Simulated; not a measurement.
Point defect: P on an In site in InGaP$_{2}$

Computed with DFT PBE, scalar-relativistic, plane waves, PAW. (420 eV cutoff, 2×2×2 k-mesh, shifted by half a step, Gaussian smearing of 0.01 eV, collinear spin in charge +1 alone)

Host crystal, relaxed:

```xyz
4
Lattice="2.0267 1.1701 6.6453 -2.0267 1.1701 6.6453 0.0000 -2.3402 6.6453" Properties=species:S:1:pos:R:3 pbc="T T T"
In    0.0000    0.0000    9.9785
Ga    0.0000    0.0000    0.0044
P     0.0000    0.0000    2.3822
P     0.0000    0.0000   12.5550
```

Supercell of 28 atoms, rows in host cell vectors: 2 -1 0; 0 2 -1; -1 0 2. Atoms relax at the host's cell from a start displaced at random by 0.05 Å near the defect, so other minima may exist. The cell is small, so energies carry finite-size errors of tenths of an eV. The host's Kohn–Sham gap is 0.53 eV. Atoms are taken from and returned to the elements' standard states. Charged cells are corrected for image charges with the computed static dielectric tensor (mean 14.4) and aligned with the host's potential at far atoms (alignment terms reach 0.56 eV). No band-filling term is added, and the Fermi level counts from the host's valence band top.

Defect: P on an In site set at (0.501, 0.501, 0.501) of the host cell. Before relaxation its nearest neighbours are 3 P at 2.53 Å, 1 P at 2.58 Å.

| charge | E_f at the valence band top (eV) | over the neutral state (eV) | moment (μB) | largest move (Å) | atoms near the site |
| --- | --- | --- | --- | --- | --- |
| +2 | 0.81 | -0.93 | 0.00 | 0.27 | 3 P at 2.25 Å, 1 P at 2.34 Å |
| +1 | 1.17 | -0.57 | 1.00 | 0.24 | 3 P at 2.25 Å, 1 P at 2.75 Å |
| 0 | 1.74 | 0.00 | 0.00 | 0.26 | 3 P at 2.25 Å, 1 P at 2.94 Å |

Among the charges computed the stable one is +2 at the valence band top, changing to +1 at 0.36 eV.

Timing: 7 of the runs behind this took 4.3 s to 3.4 min of wall time each (median 31 s), on 1 to 4 threads of AMD EPYC 9R45 (Zen 5) or Arm Neoverse V2 (where recorded). Among them: PBE single point, 4.3 s on 4 threads; PBE relaxation (3 runs), 1.7 to 3.4 min each on 4 threads. Launch command of the longest: `dft run input.yaml --threads 4 --pin off --max-ram 10240MiB --backend cpu --events-out ev --progress --plain --runs-dir out`. Each time covers all that its run computed. Some machines were shared, and the program was a development build.
